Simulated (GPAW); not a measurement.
Crystal: KBr.

```
CELL_PARAMETERS angstrom
0.00000 3.30000 3.30000
3.30000 0.00000 3.30000
3.30000 3.30000 0.00000
ATOMIC_POSITIONS crystal
Br 0.50000 0.50000 0.50000
K 0.00000 0.00000 0.00000
```

* Program: GPAW 26.7.0
* Task: relaxation of cell and atoms
* Functional: PBEsol
* Dispersion: D4
* Potentials or basis: PAW data sets generated in the run's folder for this functional
* Cutoff: 600 eV
* Basis: pw
* k mesh: 7 × 7 × 7
* Occupations: fermi-dirac, width 0.05 eV
* Spin: no spin polarisation

At the start: pressure -0.7 GPa; volume 35.94 Å³/atom.

Question: Where does the relaxation end?

Answer: Over 3 steps the energy falls by 3.6 meV/atom and the volume is 34.17 Å³/atom (-4.9 %); space group Fm-3m (No. 225, to 0.05 Å).

The path:
```csv
step,energy change (eV),largest force (eV/Å),pressure (GPa),volume (Å³)
1,0.0000,0.0000,-0.70,71.87
2,-0.0010,0.0000,-0.65,71.63
3,-0.0072,0.0000,0.05,68.35
```

Final structure:
```
CELL_PARAMETERS angstrom
0.00001 3.24516 3.24516
3.24516 0.00001 3.24516
3.24516 3.24516 0.00001
ATOMIC_POSITIONS crystal
Br 0.50000 0.50000 0.50000
K 0.00000 0.00000 0.00000
```

Caveat: the real-space grid changes only in steps as the cell moves.

Run time: the PBEsol+D4 cell relaxation behind this (2 atoms in its input) took 83 s of wall time on one thread of Arm Neoverse V1. The host was shared with other jobs.
